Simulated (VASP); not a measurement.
TiPbO3, 5 atoms in the cell. It takes space group P4mm (No. 99, tetragonal). The conventional cell has a = 3.880 Å, b = 3.880 Å, c = 4.286 Å, α = 90.00°, β = 90.00°, γ = 90.00°. Pb (site symmetry 4mm) is surrounded by 8 O at 2.51 to 2.80 Å. Ti (site symmetry 4mm) has 5 O at 1.77 to 1.98 Å as nearest neighbours. O (site symmetry 4mm) is surrounded by 1 Ti at 1.77 Å. O (site symmetry 2mm) has 2 Ti at 1.98 Å as nearest neighbours. The cell is a database's computed one.

| Quantity | Value |
| --- | --- |
| Program | VASP 6.6.1 |
| Task | band structure |
| Functional | AM05 |
| Dispersion | D4 |
| Potentials or basis | VASP PAW PBE potentials, release 64 (Pb, Ti, O) |
| Cutoff | 500 eV |
| k mesh | 7 × 7 × 6 |
| Occupations | fermi-dirac, width 0.05 eV |
| Spin | no spin polarisation |
| Further INCAR settings | ADDGRID = .TRUE.; ALGO = Normal; EDIFF = 1.00e-06; ISYM = 0 |

Potentials or basis: VASP PAW PBE potentials, release 64 (Pb, Ti, O).

The run is started by

```sh
$ python run.py
```

Hardware: 1 thread of Intel(R) Xeon(R) 6975P-C (Granite Rapids), with other jobs on the host.

Task: Estimate the wall time of this run.

Result: Run time: 43 s on 1 thread of Intel(R) Xeon(R) 6975P-C (Granite Rapids), with other jobs on the host, peak memory 0.32 GiB. Counts: scf iterations 8, k points 60.
